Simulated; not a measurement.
# WN (P-6m2), stationary points along a deformation path

Method: DFT LDA, scalar-relativistic, plane waves, PAW. Cutoff 420 eV, Γ-centred 21×21×18 k-points, Gaussian smearing of 0.15 eV. Spin–orbit coupling is left out, which can shift energies with elements as heavy as these. No spin polarisation. Energies are free energies at this smearing, counted from the undisturbed cell; pressure is positive in compression.

Reference structure (as given, not relaxed at this level; it stands at -12.4 GPa, and it needn't be the usual structure):

```xyz
2
Lattice="2.8900 0.0000 0.0000 -1.4450 2.5028 0.0000 0.0000 0.0000 2.8300" Properties=species:S:1:pos:R:3 pbc="T T T"
W     0.0000    1.6685    1.4150
N    -1.4450    2.5028    0.0000
```

At fixed volume and fractional coordinates, lengths along (0.000, 0.000, 1.000) are scaled against those across it; ρ is that ratio over its starting value. V = 10.235 Å³/atom. Δσ is the stress along the axis less the mean stress across it (compression positive).

| ρ | ΔE (meV/atom) | Δσ (GPa) | space group |
| --- | --- | --- | --- |
| 0.800 | 603.8 | 133.18 | P-6m2 |
| 0.850 | 320.2 | 88.02 | P-6m2 |
| 0.920 | 100.9 | 46.10 | P-6m2 |
| 0.960 | 33.6 | 28.18 | P-6m2 |
| 1.000 | 0.0 | 10.84 | P-6m2 |
| 1.050 | -2.4 | -8.52 | P-6m2 |
| 1.100 | 33.8 | -28.22 | P-6m2 |
| 1.200 | 212.1 | -70.27 | P-6m2 |

How does the stress give the slope of the energy, and where is the energy stationary?

Along the path d ln(length) is 2/3 d ln ρ on the axis and −1/3 d ln ρ across it, so dE/d ln ρ = −(2/3) V Δσ: the energy falls with ρ where Δσ is positive. Δσ vanishes or changes sign between ρ = 1.000 and 1.050, a minimum (near 1.03 by linear interpolation). Pairs of stationary points between two samples would go unseen, and could change a minimum read from distant neighbours into a maximum.

Integrate that slope from ρ = 1 to 0.850 by the trapezoid rule.

With V/N in Å³ and 1 eV/Å³ = 160.2 GPa the slopes at ρ = 1.000, 0.960, 0.920, 0.850 are -461, -1200, -1963, -3749 meV/atom per unit of ln ρ. The steps add 33.9 + 67.3 + 226.0 = 327.2 meV/atom, against 320.2 from the energies; the trapezoid rule misses the curvature of the slope within each step.

Is the start the lowest point of the path?

No: ρ = 1.050 lies 2.4 meV/atom lower, with no sampled rise above the start on the way. Volume and inner coordinates are held, so a relaxed structure there would lie lower still.

In a metal these slopes depend on the k mesh and the smearing.

Timing: 8 of the runs behind this (LDA single point; inputs of 2 atoms) took 13 to 15 s of wall time each (median 14 s), on one thread (processor not recorded). The program was a development build.
